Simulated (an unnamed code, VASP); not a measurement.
## One calculation of Ta, two programs

Contents of INCAR:

```
PREC = Accurate
ENCUT = 600
EDIFF = 1E-6
ISMEAR = -1
SIGMA = 0.05
LREAL = F
LASPH = T
NELM = 60
ALGO = Normal
ISIF = 3
LWAVE = F
LCHARG = F
GGA = PE
IBRION = 2
NSW = 60
EDIFFG = -0.01
```

KPOINTS

```
Automatic mesh
0
Gamma
  11 11 11
```

File POSCAR:

```
Ta
1.0
   -1.6512800000      1.6512800000      1.6512800000
    1.6512800000     -1.6512800000      1.6512800000
    1.6512800000      1.6512800000     -1.6512800000
Ta
1
Direct
    0.0000000000      0.0000000000      0.0000000000
```

input.yaml

```yaml
crystal:
  lattice:
    - [-1.65128, 1.65128, 1.65128]
    - [1.65128, -1.65128, 1.65128]
    - [1.65128, 1.65128, -1.65128]
  atoms:
    - { symbol: Ta, position: [0.0, 0.0, 0.0] }
hamiltonian:
  xc: pbe
  pseudopotentials: { kind: paw }
kpoints:
  mp_grid: { grid: [11, 11, 11] }
scf:
  occupations: { method: fermi_dirac, width: 0.05 }
output:
  forces: true
  stress: true
  eigenvalues: true
relax:
  f_tol: 0.01
  max_steps: 40
  cell: { stress_tol: 0.05 }
```

Alike in both runs: task relaxation of cell and atoms; functional PBE; k mesh 11 × 11 × 11; occupations fermi-dirac, width 0.05 eV; no spin polarisation.

|  | VASP | unnamed code |
| --- | --- | --- |
| version | VASP 6.6.1 | unnamed code |
| potentials or method | VASP PAW PBE potentials, release 64 (Ta_pv) | unnamed-code PAW |
| plane-wave cutoff (eV) | 600 | 420 |
| valence electrons in the cell | 11 | 13 |

|  | VASP | unnamed code | unnamed code less VASP |
| --- | --- | --- | --- |
| gap on the k mesh at the Fermi level, each at its own relaxed structure (eV) | none | none | - |
| relaxed volume (Å³/atom) | 18.26 | 18.25 | -0.014 |
| relaxed cell length with the largest relative difference (Å) | 2.873 | 2.872 | -0.0007 |
| energy change over the relaxation (meV/atom) | -2 | -2 | +0.2 |

A gap of «none» marks a metal or a gap that the smearing closes. The two sets of potentials don't hold the same shells in valence.

Caveats: the plane-wave basis is chosen anew once the cell has moved, so the energies of steps on either side of that aren't comparable (unnamed code). The runs have no spin-orbit coupling, so splittings on Ta are missing. Zero-point motion and thermal expansion aren't in these numbers. PBE usually gives volumes a little too large and moduli too small.

Cost of the runs:

- unnamed code: 1.8 s of wall time on 2 threads of an Arm Neoverse V2, started by `dft run input.yaml --threads 2 --pin off --max-ram 5632MiB --backend cpu --events-out ev --progress --plain --runs-dir out`.

Each run was timed once on a shared host, so it is rough. The unnamed code's time covers its whole relaxation, of 5 steps. The unnamed code was a development build. These times show the scale of the cost.
